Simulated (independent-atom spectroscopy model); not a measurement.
**Core-loss edges of CaIn₂P₂**

Material: CaIn₂P₂, density 4.517 g/cm³ (from a cell in the Crystallography Open Database). Calculated core-loss signals from Born partial cross sections, each subshell integrated from its own tabulated edge; fine structure, white lines and giant resonances are missing. The tabulated P 2p energy lies about 5 eV above that of elemental phosphorus, near the values of phosphates. Listed are K, p, d and f edges from 35 to 3200 eV; where a pair is split by more than 0.35 of the window only the lower edge is given, and overlap of windows is ignored.

Conditions: 100 keV beam, collection semi-angle 10 mrad, window 100 eV.

| edge (eV) | assignment | relative intensity | cross section (b) |
| --- | --- | --- | --- |
| 74 | In N2,3 | 37.8 | 28100 |
| 135 | P L2,3 | 100.0 | 74300 |
| 346 | Ca L2,3 | 8.5 | 12700 |
| 444 | In M4,5 | 15.1 | 11200 |
| 665 | In M3 | 0.98 | 727 |
| 2146 | P K | 0.029 | 21.5 |
